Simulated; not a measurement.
**Au₂S as a strained film**

Level of theory: DFT r2SCAN, scalar-relativistic, plane waves, PAW. Run with 500 eV cutoff, 6×6×6 k-mesh, Gaussian smearing of 0.02 eV, no spin polarisation.

Reference structure (relaxed):

```
CELL_PARAMETERS angstrom
5.27819 0.00000 0.00000
0.00000 5.27819 0.00000
0.00000 0.00000 5.27819
ATOMIC_POSITIONS crystal
S 0.00000 0.00000 0.00000
S 0.50000 0.50000 0.50000
Au 0.25000 0.25000 0.25000
Au 0.25000 0.75000 0.75000
Au 0.75000 0.75000 0.25000
Au 0.75000 0.25000 0.75000
```

The a-b plane is strained alike in both directions, as on a substrate, while c and the atoms relax within the symmetry that the strain leaves. Stress is positive in compression; energies are free energies at the smearing used, per atom.

Spin–orbit coupling is left out, which can shift energies with elements as heavy as these.

```
strain (%) c (Å)  σ in plane (GPa)  ΔE (meV/atom)
      -3.0  5.5677              0.46           2.32
      -2.0  5.4710              0.34           1.07
      -1.0  5.3746              0.19           0.28
      +0.0  5.2782              0.00           0.00
      +1.0  5.1813             -0.20           0.31
      +2.0  5.0847             -0.45           1.27
      +3.0  4.9881             -0.72           2.97
```

Task: Get the biaxial modulus twice, from the stresses and from the energies of the innermost pair.

Result: From stress: M = −Δσ/Δε = (0.19 − (-0.20)) / 0.020 = 20 GPa. Two in-plane directions each store σε/2, so the energy density is Mε²: M = (mean ΔE)/(V ε²) = 0.29 meV / (24.508 Å³ × 0.010²) × 0.16022 GPa Å³/meV = 19 GPa. The two agree.

Task: How well does Mε², with M from the stresses, predict the outermost points?

Result: 2.7 meV predicted against 2.3 computed at -3.0 %; 2.7 meV predicted against 3.0 computed at +3.0 %. Stretching costs more than compression here, the less common case.

Task: How does c respond, and up to what thickness can a film with 1 % or 2 % misfit stay coherent on a thick substrate?

Result: c answers with ε_c = −1.83 ε. In an isotropic solid that ratio is 2ν/(1 − ν), so ν = r/(2 + r) = 0.48. A film of thickness h stores Mε²h per area, 2.0 mJ/m² per nm at 1 %. The Matthews–Blakeslee balance for pure edge misfit dislocations, h = b/(8πf(1 + ν)) × (ln(h/b) + 1), with b taken as the in-plane vector a = 5.28 Å, solved by iteration, gives 4.4 nm at f = 1 % and 1.4 nm at 2 %. This is an isotropic estimate in which the moduli cancel; the real Burgers vector, glide system, anisotropy and slow kinetics can shift it by a factor of a few, mostly upward.

Cost: 7 runs of about 19 core-minutes in all, on Intel Xeon Platinum 8375C (Ice Lake) (shared hosts).